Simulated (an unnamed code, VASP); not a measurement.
# B26P27W (W_B) in two plane-wave programs

One calculation is typed for both programs; each brings its own data sets. How far apart do they land? The cell is taken from a series of runs on this material, whose earlier steps may have relaxed, scaled, displaced or heated it; both programs get it as it stands.

Program: the unnamed code. Level of theory: plane waves, with VASP 6.6.1 beside it; r2SCAN. Results are calculated unless marked as measured.

## (1) Set-up

The cell holds 54 atoms: 26 B, 27 P and 1 W. Cell: a = 9.623 Å, b = 9.623 Å, c = 9.623 Å, α = 60.0°, β = 60.0°, γ = 60.0°. It derives from BP (BP (F-43m)). Nearest the centre at fractional (0.667, 0.333, 0.667): W54 at 0.02 Å, P37 at 2.20 Å, P40 at 2.22 Å, P46 at 2.23 Å, P38 at 2.24 Å, B25 at 3.24 Å, B23 at 3.24 Å, B5 at 3.24 Å.

Structure file:

```
B P W
1.0
     0.00000    6.80456    6.80456
     6.80456    0.00000    6.80456
     6.80456    6.80456    0.00000
B P W
26 27 1
Direct
  0.00026 0.99865 0.00154
  0.00005 0.99880 0.33467
  0.00495 0.99417 0.66809
  0.00060 0.33125 0.00181
  0.00419 0.33235 0.33012
  0.00446 0.33222 0.66881
  0.00050 0.66593 0.00173
  0.99997 0.66536 0.33483
  0.00049 0.66589 0.66714
  0.33370 0.99909 0.00102
  0.33345 0.99885 0.33439
  0.33363 0.99901 0.66782
  0.32899 0.33296 0.00529
  0.33340 0.33190 0.33497
  0.32911 0.33267 0.66792
  0.33326 0.66564 0.00154
  0.33341 0.66544 0.33466
  0.32878 0.67034 0.66809
  0.66756 0.99439 0.00529
  0.66652 0.99878 0.33497
  0.66727 0.99448 0.66792
  0.66682 0.33221 0.00700
  0.66668 0.33208 0.33043
  0.66586 0.66600 0.00181
  0.66694 0.66959 0.33012
  0.66684 0.66980 0.66882
  0.24958 0.24896 0.25072
  0.24994 0.24921 0.58520
  0.25090 0.24867 0.91766
  0.24975 0.58225 0.25129
  0.25058 0.58226 0.58424
  0.25072 0.58228 0.91759
  0.25006 0.91546 0.25106
  0.24983 0.91521 0.58444
  0.25000 0.91539 0.91815
  0.58358 0.24897 0.25183
  0.57330 0.23865 0.57462
  0.57257 0.23798 0.95161
  0.58301 0.58183 0.25188
  0.57249 0.61526 0.57362
  0.58306 0.58186 0.91832
  0.58356 0.91499 0.25072
  0.58382 0.91530 0.58520
  0.58329 0.91630 0.91765
  0.91644 0.24839 0.25189
  0.94993 0.23787 0.57361
  0.91647 0.24845 0.91831
  0.91635 0.58174 0.25222
  0.91643 0.58182 0.58469
  0.91680 0.58218 0.91808
  0.91687 0.91514 0.25130
  0.91687 0.91598 0.58424
  0.91688 0.91613 0.91758
  0.66728 0.33260 0.66906
```

## (2) the unnamed code: single point, r2SCAN

The unnamed code runs on its PAW soft_1 files.

With cell and atoms fixed, the geometry can't cause a difference; cores, projectors, grids and the points listed under the comparison can.

input.yaml

```yaml
crystal:
  checkpoint: "../qm1_M2.relax.run"
  host: checkpoint
basis:
  ecutwfc: 500
  xc_grid: 2
hamiltonian:
  xc: r2scan
  pseudopotentials: { kind: paw, paw: { folder: soft_1 } }
kpoints:
  mp_grid: { grid: [2, 2, 2], shift: [0.5, 0.5, 0.5] }
scf:
  occupations: { method: fixed }
  max_iter: 80
output:
  forces: true
  eigenvalues: true
  charged_corrections: { defect_position: [0.666667, 0.333333, 0.666667] }
checkpoint:
  read: "../qm1_M2.relax.run"
  write: "../qm1_M2.point_neutral.run"
  compress: false
  write_wavefunctions: false
  write_every: 100000
magnetization:
  spin_polarized: true
  initial_magnetization: 1
  spin_locking: { lock_magnetization: hard }
```

On the command line:

```
dft run input.yaml --threads 4 --pin off --max-ram 7536MiB --backend cpu --events-out ev --progress --plain --runs-dir out
```

Numbers of over 12 decimals in the logs are rounded to 6 here.

Output:

```text
Warning: This run holds its total moment fixed (magnetization.spin_locking.lock_magnetization: hard) and mixes its density by anderson or broyden (scf.mixing.algorithm, typed or taken by auto). Slabs with a fixed moment have converged under broyden above another state at the same moment, at the default mixing steps and at smaller ones, and under scf.lower_state_search: standard, light or off a state that such a mixer [...]
checkpoint.read: neither the saved density nor the saved orbitals are used: the state is of another total charge, and does not settle where this run's electrons and spins go. The run starts from its atoms. Which states do: the manual's quickstart, A charge series.
crystal.checkpoint: the structure is that of <dir>, a `relax` run, at its step 7: its result, under r2scan at a charge of -1 e; 54 atoms read, 1 with a starting moment; this deck's charge is 0 e; no density is read with it (checkpoint.read); crystal.structure_sha256 for this input is
Engine: dft, aarch64-unknown-linux-gnu
Pseudopotentials: kind: paw
Pseudopotential: B, paw, valence charge 3, recommended cutoff 500 eV (meta_gga), soft_1/B.paw
Pseudopotential: P, paw, valence charge 5, recommended cutoff 500 eV (meta_gga), soft_1/P.paw
Pseudopotential: W, paw, valence charge 14, recommended cutoff 500 eV (meta_gga), soft_1/W.paw
Functional definition: r2SCAN
  parameter k0 = 0.174
  parameter k1 = 0.065
  parameter a1 = 4.9479
  exchange = r2scan_x(k0 = k0, k1 = k1, a1 = a1)
  correlation = r2scan_c
Crystal: 54 atoms, lattice volume = 630.129 Å³
Basis set: ecut = 500 eV, 16049 PW (Γ), exchange–correlation on 144×144×144 points (8 copies of the dense FFT grid, shifted against one another)
Bands: 168, of which v1, the nominal top of the filled ones, is band 114 counted from 1 (113 counted from 0)
Symmetry: 1 space group operations
Space group: P1 (ITA 1), of the structure as read, at distance tolerance 8.6e-5 Å
Magnetic group: BNS 1.1 (UNI 1), of the structure as read, at distance tolerance 8.6e-5 Å
k-points: 4 of 8 (time reversal used)
Non-local potential: B, projectors of the file, l = 0: 2, l = 1: 2, l = 2: 1
Non-local potential: P, projectors of the file, l = 0: 2, l = 1: 2, l = 2: 1
Non-local potential: W, projectors of the file, l = 0: 3, l = 1: 2, l = 2: 2, l = 3: 1
PAW form: soft (Blöchl's): semilocal exchange-correlation on the pseudo side does not see the compensation charge
PAW frozen core: B, regenerated for the run's functional (the file was generated under x = pbe(κ = 0.804, μ = 0.219515), c = pbe(β = 0.066725))
PAW frozen core: P, regenerated for the run's functional (the file was generated under x = pbe(κ = 0.804, μ = 0.219515), c = pbe(β = 0.066725))
PAW frozen core: W, regenerated for the run's functional (the file was generated under x = pbe(κ = 0.804, μ = 0.219515), c = pbe(β = 0.066725))
PAW one-centre angular grid: B, 302 points (default); XC on 223 of its mesh's 2233 points in the sphere
PAW one-centre angular grid: P, 302 points (default); XC on 160 Gauss nodes
PAW one-centre angular grid: W, 590 points (default); XC on 160 Gauss nodes
Initial density: superposition of atomic densities (chi_scale 0.1, normalization cell)
Starting moments: Σ|m| = 3 μB on 54 of 54 sites
Initial wavefunctions: pseudopotential atomic-orbital guess
Functional: x = r2scan, c = r2scan; τ floored in thin density (d = 2e-4 eV/Å³)
SCF iter   1: F=—  HF=-34995.627437 eV  |F-HF|=—  |Δ(HF+E_count)|=         —  Δρ=4.47e-2 (↑4.43e-2 ↓4.47e-2)  dr2=4.99e1  dr2_τ=1.50e0  dr2_m=8.01e-1  M=1.000 μB ∫|m|=1.262 μB  β_m=1.20  ethr=3.10e-3  ⟨swp⟩=5.9  Hψ=5023  notcnv=0  defer=408
preconditioner: auto → Resta (q_TF=auto, 2.301 Å⁻¹)  ε∞=4.6  [insulator: Δε(μ)=0.314 eV  Ē_g=11.504 eV  n_scr=136 (ndim 8)  ℏωp=21.9 eV  f_vac=0.000  ε∞_Penn≈4.6]
spin=Collinear: Resta preconditioning applied to the charge; magnetization (m = ρ↑ − ρ↓) channel mixes plain (no charge-response kernel on spin).
SCF iter   2: F=—  HF=-34989.433375 eV  |F-HF|=—  |Δ(HF+E_count)|=    6.19e0  Δρ=2.99e-2 (↑2.99e-2 ↓2.98e-2)  dr2=2.27e1  dr2_τ=5.88e-2  dr2_m=9.03e-3  M=1.000 μB ∫|m|=1.205 μB  β_m=1.20  ethr=3.10e-3  ⟨swp⟩=2.4  Hψ=2369  notcnv=0  defer=412  κ⁻¹=1.0e0(r=1)
[...]
atom  10  P     -0.02007868    -0.07784036     0.01859358
  atom  11  B      0.01671097     0.00383321     0.00751133
  atom  12  P      0.15556527     0.01858062     0.02643056
  atom  13  B     -0.05907985    -0.05616500    -0.06361360
  atom  14  P      0.00759889     0.00784829     0.00801278
  atom  15  B      0.00872862     0.00923661    -0.05537427
  atom  16  P      0.05924484     0.05985641    -0.00836805
  atom  17  B      0.03938219     0.04008724    -0.06337421
  atom  18  P     -0.02140699    -0.02092493     0.06401411
  atom  19  B      0.00423384     0.00362654    -0.00240784
  atom  20  P     -0.00854232    -0.00843178     0.01606324
  atom  21  B     -0.05051449    -0.05039365    -0.04883790
  atom  22  P     -0.03397032    -0.03604686    -0.03779358
  atom  23  B      0.03615772     0.03631472    -0.07860061
  atom  24  P      0.02976012     0.03091504     0.13895564
  atom  25  B      0.02152062    -0.05177421    -0.09096918
  atom  26  P      0.01726764    -0.07888264    -0.02212891
  atom  27  B      0.03825798    -0.08042117     0.03464426
  atom  28  P      0.03702695     0.12948907     0.02585546
  atom  29  B      0.08067661     0.00084294    -0.00179777
  atom  30  P      0.12989643    -0.01881148    -0.01892421
  atom  31  B     -0.05346656     0.00936092     0.00823729
  atom  32  P     -0.00738934     0.06090693     0.05813296
  atom  33  B      0.00368368    -0.00180863     0.00341448
[...]
atom  47  W     -0.16677783    -0.17033269    -0.16461485
  atom  48  P      0.00228450     0.00069788     0.00334027
  atom  49  B     -0.06199758     0.04085339     0.04153771
  atom  50  P      0.06455369    -0.02136705    -0.02050863
  atom  51  B     -0.05269908    -0.08744109     0.02393707
  atom  52  P     -0.07882194    -0.01985471     0.01720984
  atom  53  B      0.00465920     0.01445219     0.00833006
  atom  54  P      0.01941139     0.15687053     0.02453233
  max |Σ_I F_I| component: 3.70e-3 eV/Å
--- Band table (eV; the first three rows and the last of 8) ---
  k-point 0 ↑: bands = [... 110 lower, 9.2478, 9.2517, 9.5094, 9.7046, 11.4413, 11.6272, 11.6336, 11.8398, ... 50 higher]
  k-point 1 ↑: bands = [... 110 lower, 8.8120, 8.9847, 9.8390, 9.9596, 11.2582, 11.6770, 12.0480, 12.1144, ... 50 higher]
  k-point 2 ↑: bands = [... 110 lower, 8.8113, 8.9887, 9.6627, 10.1251, 11.2535, 11.6726, 12.0473, 12.1254, ... 50 higher]
  k-point 3 ↓: bands = [... 110 lower, 8.8522, 9.0274, 10.4823, 10.8204, 11.3438, 11.7553, 12.1107, 12.2107, ... 50 higher]
```

Elapsed: 2.1 min, on 4 threads of Arm Neoverse V1, shared host; peak memory 3.3 GiB.

## (3) VASP: single point, r2SCAN

The same cell, functional and mesh now go to VASP, with its own data sets.

Lines of VASP's logs that name or quote its potential files are left out.

INCAR

```
SYSTEM = B26P27W
PREC = Accurate
ENCUT = 580
EDIFF = 1E-06
NELM = 200
ISMEAR = 0
SIGMA = 0.01
LREAL = Auto
ALGO = Normal
METAGGA = R2SCAN
LASPH = .TRUE.
NBANDS = 152
ISPIN = 2
MAGMOM = -0 -0 0.01 -0 0.01 0.01 -0 -0 -0 -0 -0 -0 0.01 -0 0.01 -0 -0 0.01 0.01 -0 0.01 0.01 0.01 -0 0.01 0.01 0 0 -0 -0 -0 -0 -0 0 -0 0 -0 -0 -0 -0 -0 0 0 -0 -0 -0 -0 -0 -0 -0 -0 -0 -0 0.42
LMAXMIX = 4
LORBIT = 11
LWAVE = .FALSE.
LCHARG = .FALSE.
ISIF = 2
ISYM = 0
NUPDOWN = 1
GGA_COMPAT = .FALSE.
LMIXTAU = .TRUE.
KPAR = 4
```

POSCAR

```
B26P27W
1.0
    0.0000000000      6.8045562257      6.8045562257
    6.8045562257      0.0000000000      6.8045562257
    6.8045562257      6.8045562257      0.0000000000
B P W
26 27 1
Direct
    0.0002556279      0.9986459629      0.0015409194
    0.0000485293      0.9988049796      0.3346657653
    0.0049513811      0.9941712810      0.6680924325
    0.0005962556      0.3312490495      0.0018124958
    0.0041862980      0.3323501813      0.3301233517
    0.0044604574      0.3322215576      0.6688059806
    0.0005020744      0.6659285413      0.0017252823
    0.9999692242      0.6653609458      0.3348317835
    0.0004859738      0.6658864678      0.6671387298
    0.3336996311      0.9990855360      0.0010241223
    0.3334509628      0.9988533729      0.3343877921
    0.3336262817      0.9990142891      0.6678150392
    0.3289913234      0.3329555177      0.0052894813
    0.3333990542      0.3319018419      0.3349688382
    0.3291130149      0.3326658418      0.6679223439
    0.3332550819      0.6656436183      0.0015363733
    0.3334091626      0.6654441912      0.3346569237
    0.3287813462      0.6703388122      0.6680874658
    0.6675627473      0.9943860933      0.0052945938
    0.6665225648      0.9987832596      0.3349658334
    0.6672739670      0.9944751529      0.6679229234
    0.6668249265      0.3322093861      0.0069965180
    0.6666847212      0.3320796919      0.3304290795
    0.6658646344      0.6659969164      0.0018067874
    0.6669394259      0.6695944874      0.3301203121
    0.6668388971      0.6698028101      0.6688163494
    0.2495845707      0.2489649998      0.2507159492
    0.2499372733      0.2492107685      0.5852021230
    0.2509007082      0.2486723390      0.9176552366
    0.2497541917      0.5822475063      0.2512946410
    0.2505813401      0.5822645969      0.5842377445
    0.2507187379      0.5822793046      0.9175874062
    0.2500642042      0.9154582445      0.2510613786
    0.2498260339      0.9152149082      0.5844440616
    0.2500038694      0.9153943778      0.9181506881
    0.5835839232      0.2489686306      0.2518331829
    0.5732955183      0.2386480743      0.5746246706
    0.5725681381      0.2379763578      0.9516052859
    0.5830051416      0.5818274263      0.2518805888
    0.5724865698      0.6152575134      0.5736232638
    0.5830639474      0.5818596260      0.9183187826
    0.5835648550      0.9149902598      0.2507159412
    0.5838248289      0.9153047093      0.5851967450
    0.5832876812      0.9162992841      0.9176453240
    0.9164429076      0.2483940890      0.2518865864
    0.9499275830      0.2378743731      0.5736126871
    0.9164740749      0.2484494326      0.9183111726
    0.9163488808      0.5817409491      0.2522171806
    0.9164284347      0.5818152067      0.5846864473
    0.9167957485      0.5821809389      0.9180773632
    0.9168666998      0.9151411991      0.2512955780
    0.9168708860      0.9159832707      0.5842401655
    0.9168829142      0.9161329919      0.9175781634
    0.6672779057      0.3325956720      0.6690621890
```

KPOINTS

```
Points of the shifted mesh
8
Reciprocal
 0.2500000000  0.2500000000  0.2500000000 1
 0.2500000000  0.2500000000  0.7500000000 1
 0.2500000000  0.7500000000  0.2500000000 1
 0.2500000000  0.7500000000  0.7500000000 1
 0.7500000000  0.2500000000  0.2500000000 1
 0.7500000000  0.2500000000  0.7500000000 1
 0.7500000000  0.7500000000  0.2500000000 1
 0.7500000000  0.7500000000  0.7500000000 1
```

The projector-augmented-wave data sets are B, P and W (PBE family, release 64).

On the command line:

```
mpirun -np 8 vasp_std
```

Output:

```text
[banner, memory and clock lines left out]
running    8 mpi-ranks, on    1 nodes
[...]
|                                                                             |
|           W    W    AA    RRRRR   N    N  II  N    N   GGGG   !!!           |
|           W    W   A  A   R    R  NN   N  II  NN   N  G    G  !!!           |
|           W    W  A    A  R    R  N N  N  II  N N  N  G       !!!           |
|           W WW W  AAAAAA  RRRRR   N  N N  II  N  N N  G  GGG   !            |
|           WW  WW  A    A  R   R   N   NN  II  N   NN  G    G                |
|           W    W  A    A  R    R  N    N  II  N    N   GGGG   !!!           |
|                                                                             |
|     For optimal performance we recommend to set                             |
|       NCORE = 2 up to number-of-cores-per-socket                            |
|     NCORE specifies how many cores store one orbital (NPAR=cpu/NCORE).      |
|     This setting can greatly improve the performance of VASP for DFT.       |
[...]
|                                                                             |
|     You enforced a specific xc type in the INCAR file but a different       |
|     [... a line on the potential file left out ...]
|     I HOPE YOU KNOW WHAT YOU ARE DOING!                                     |
|                                                                             |

 LDA part: xc-table for (None), standard interpolation
 POSCAR, INCAR and KPOINTS ok, starting setup
[...]
entering main loop
       N       E                     dE             d eps       ncg     rms          rms(c)
DAV:   1     0.626632777795E+03    0.62663E+03   -0.10659E+05  4864   0.145E+03
DAV:   2    -0.475500711031E+03   -0.11021E+04   -0.10357E+04  5864   0.246E+02
DAV:   3    -0.553335232510E+03   -0.77835E+02   -0.76313E+02  6152   0.625E+01
DAV:   4    -0.555274689573E+03   -0.19395E+01   -0.19217E+01  6080   0.107E+01
[...]
DAV:  17    -0.505367939346E+03   -0.13092E-04   -0.11712E-05  5808   0.989E-03    0.496E-03
DAV:  18    -0.505367937862E+03    0.14837E-05   -0.11635E-06  3320   0.270E-03    0.301E-03
DAV:  19    -0.505367937279E+03    0.58262E-06   -0.34085E-07  3112   0.172E-03
   1 F= -.50536794E+03 E0= -.50536794E+03  d E =-.279687E-10  mag=     1.0000
```

OUTCAR, selected parts (step 3):

```text
  FREE ENERGIE OF THE ION-ELECTRON SYSTEM (eV)
  ---------------------------------------------------
  free  energy   TOTEN  =      -505.3679372792 eV

  energy  without entropy=     -505.3679372792  energy(sigma->0) =     -505.36793728

 magnetization (x)
# of ion       s       p       d       tot
------------------------------------------
    1       -0.000   0.000   0.000   0.000
    2       -0.000  -0.000   0.000  -0.000
    3        0.002   0.012   0.000   0.014
    4       -0.000  -0.001   0.000  -0.001
    5        0.003   0.014   0.000   0.017
    6        0.002   0.008   0.000   0.010
    7       -0.000  -0.001   0.000  -0.002
    8       -0.000   0.000   0.000   0.000
    9       -0.000  -0.001   0.000  -0.001
   10       -0.000  -0.000   0.000  -0.000
   11       -0.000  -0.000   0.000  -0.001
   12       -0.000  -0.000   0.000  -0.000
   13        0.003   0.014   0.000   0.017
[...]
--------------------------------------------------
tot          0.035   0.095   0.745   0.875

[... 1 further part left out ...]
```

The data set W keeps the semicore shell frozen, which is cheaper and a little less accurate.

## (4) Side by side

Known differences besides the potentials themselves: VASP starts from the moments at which the unnamed code ended; VASP keeps PBE cores, the unnamed code makes them for the functional; fixed occupations in the unnamed code, narrow Gaussian smearing in VASP; the data sets hold 227 valence electrons in the unnamed code (on its PAW soft_1 files) and 219 in VASP; the cutoff is 500 eV in the unnamed code and 580 eV in VASP (PREC = Accurate, projectors in real space); site moments are counted in spheres of each program's own size. Total energies have different zeros and are not compared.

The two programs side by side:

```tsv
quantity	unnamed code	VASP	difference
total moment, fixed by the input (μB)	1.00	1.00	0.00
moment on W54 (μB)	0.42	0.77	-0.35
```

Forces on 7 of the 54 atoms, those with the largest forces and the largest differences (eV/Å; atoms numbered as in POSCAR):

```tsv
atom	unnamed code x, y, z	VASP x, y, z
P32	0.156, 0.019, 0.026	0.145, 0.040, 0.022
P38	0.030, 0.031, 0.139	0.099, -0.003, 0.100
P40	0.037, 0.129, 0.026	0.123, 0.226, 0.084
P46	0.129, 0.037, 0.025	0.129, 0.032, 0.093
P48	0.024, 0.020, 0.156	0.005, 0.013, 0.173
P53	0.019, 0.157, 0.025	0.026, 0.156, 0.020
W54	-0.167, -0.170, -0.165	-0.247, -0.159, -0.208
```

The forces differ by 21 meV/Å r.m.s., which is 33.2 % of the r.m.s. force of 0.064 eV/Å (both taken over all components). The total moments and the pattern agree; the site moments differ because the programs count them in spheres of different size.

## (5) Results

| Property | Result |
| --- | --- |
| r.m.s. force difference (single point, r2SCAN) | 21 meV/Å |

**Reading.** The r.m.s. force difference is 21 meV/Å (single point, r2SCAN), beyond the 12 meV/Å picked in this series as the mark of a large difference. The data sets hold unlike numbers of valence electrons (227 in the unnamed code and 219 in VASP), so part of the differences may come from the potentials. What causes the difference of the single point, r2SCAN pair stays open here. How closely two codes agree says nothing of how well the functional describes the real material.

[Lines on the potential files, build, host, timing and source positions are cut from VASP's logs without a mark.]

[Logs are printed without paths, hosts, clocks, repeated set-up lines and the standing remarks that a program may print on its own settings, such as how far it seeks lower states.]

[Hosts, paths, dates, database ids (printed as entryN), source tags and the programs' standing remarks are cut or masked in the printed files.]

[VASP runs that did not converge can be left out without a line of their own.]
